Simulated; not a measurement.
**Al2CdS4: the cell at several levels of theory**

An exercise on one series of results from a longer session: the logs are not shown, and one member is left open.

Code: an electronic-structure code. PAW datasets, plane waves, zero pressure. (Simulation; spin polarisation is off.)

## The system as given

Space group I-4 (No. 82), tetragonal; a = 5.590 Å, c = 10.172 Å in the conventional setting, 22.70 Å³ an atom. Near Al stand 4 S at 2.26 Å; near Cd stand 4 S at 2.55 Å; near S stand 2 Al at 2.26 Å and 1 Cd at 2.55 Å.

Structure file:

```
CELL_PARAMETERS angstrom
-2.79486 2.79486 5.08607
2.79486 -2.79486 5.08607
2.79486 2.79486 -5.08607
ATOMIC_POSITIONS crystal
Al 0.75000 0.25000 0.50000
Al 0.50000 0.50000 0.00000
Cd 0.00000 0.00000 0.00000
S 0.60109 0.14559 0.01519
S 0.13040 0.58590 0.98481
S 0.85441 0.86960 0.45550
S 0.41410 0.39891 0.54450
```

Set-up of the first run:

input.yaml

```yaml
crystal:
  lattice:
    - [-2.7948574166, 2.7948574166, 5.0860711114]
    - [2.7948574166, -2.7948574166, 5.0860711114]
    - [2.7948574166, 2.7948574166, -5.0860711114]
  atoms:
    - { symbol: Al, position: [0.75, 0.25, 0.5] }
    - { symbol: Al, position: [0.5, 0.5, 0.0] }
    - { symbol: Cd, position: [0.0, 0.0, 0.0] }
    - { symbol: S, position: [0.60109155, 0.14558767, 0.01518683] }
    - { symbol: S, position: [0.13040084, 0.58590472, 0.98481317] }
    - { symbol: S, position: [0.85441233, 0.86959916, 0.45550388] }
    - { symbol: S, position: [0.41409528, 0.39890845, 0.54449612] }
kpoints:
  mp_grid: { grid: [6, 6, 6] }
hamiltonian:
  xc: pbe
scf:
  occupations: { method: fermi_dirac, width: 0.02 }
relax:
  f_tol: 0.005
  cell: {}
output:
  write_density: true
  write_potential: true
  elf: true
  volumetric_format: npy
```

Launch:

```sh
> dft run input.yaml --threads 2 --pin off --max-ram 29491MiB --backend cpu --events-out ev --progress --plain --runs-dir out
```

Steps of the session up to this table: PBE: cell and atoms; Relaxing with r2SCAN; Relaxing with PBEsol; LDA: cell and atoms.

One of the session's tables, all rows but one given; the rest of the session is left out.

| level | a (Å) | c (Å) | volume (Å³/atom) |
| --- | --- | --- | --- |
| PBE | 5.636 | 10.268 | 23.296 |
| r2SCAN | ? | ? | ? |
| PBEsol | 5.525 | 10.138 | 22.107 |
| LDA | 5.438 | 10.090 | 21.314 |

Q: Estimate the row for r2SCAN from the others.

As computed: a (Å): 5.596; c (Å): 10.169; volume (Å³/atom): 22.746. In the column «a (Å)» it lies between PBEsol (5.525) and PBE (5.636).

In words: From the start to the first minimum the volume moved by +2.6 %. LDA gives the smallest cell and PBE the largest; they differ by 9.3 % in volume, a mean of 3.0 % in length.

Wall time of the runs with 7 atoms in the input: PBE relaxation, 35 s; LDA relaxation, 35 s; PBEsol relaxation, 37 s; r2SCAN relaxation, 82 s. They ran on 2 threads of AMD EPYC 7R13 (Zen 3). This isn't a like-for-like benchmark. The hosts were shared, so the times are rough. The program was a development build.
